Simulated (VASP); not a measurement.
Crystal: GaAs.

```xyz
4
Lattice="3.9936 0.0000 0.0000 -1.9968 3.4586 0.0000 0.0000 0.0000 6.5861" Properties=species:S:1:pos:R:3 pbc="T T T"
As    1.9968    1.1529    5.7564
As    0.0000    2.3057    2.4633
Ga    1.9968    1.1529    3.2929
Ga    0.0000    2.3057    6.5860
```

Measurements of this composition are mostly on another form, of space group No. 216.

| Quantity | Value |
| --- | --- |
| Program | VASP 6.6.1 |
| Task | relaxation of cell and atoms |
| Functional | BEEF-vdW |
| Potentials or basis | VASP PAW PBE potentials, release 64 (As, Ga_d) |
| Cutoff | 600 eV |
| k mesh | 8 × 8 × 4 |
| Occupations | fermi-dirac, width 0.05 eV |
| Spin | no spin polarisation |

At the start: pressure 4.0 GPa; volume 22.74 Å³/atom.

Q: Where does the relaxation end?

A: Over 3 steps the energy falls by 16.8 meV/atom and the volume is 24.17 Å³/atom (+6.3 %); space group P6_3mc (No. 186, to 0.05 Å).

The path:
```
step  energy change (eV)  largest force (eV/Å)  pressure (GPa)  volume (Å³)
   1              0.0000                0.0276            4.00        90.97
   2             -0.0606                0.0129           -1.02        98.66
   3             -0.0671                0.0039           -0.02        96.69
```

Final structure:
```yaml
crystal:
  lattice:
    - [4.07542, 0.00000, 0.00000]
    - [-2.03771, 3.52941, 0.00000]
    - [0.00000, 0.00000, 6.72244]
  atoms:
    - { symbol: As, position: [0.66667, 0.33333, 0.87386] }
    - { symbol: As, position: [0.33333, 0.66667, 0.37386] }
    - { symbol: Ga, position: [0.66667, 0.33333, 0.50014] }
    - { symbol: Ga, position: [0.33333, 0.66667, 0.00014] }
```

Caveat: the PAW data sets were made with another functional, which shifts forces and pressure a little.

The BEEF-vdW cell relaxation behind this (4 atoms in its input) took 6.4 min of wall time on one MPI rank of Intel Xeon Platinum 8559C (Emerald Rapids). Launch command: `mpirun -np 1 vasp_std > vasp.out`. The host was shared with other jobs, which can slow a run.
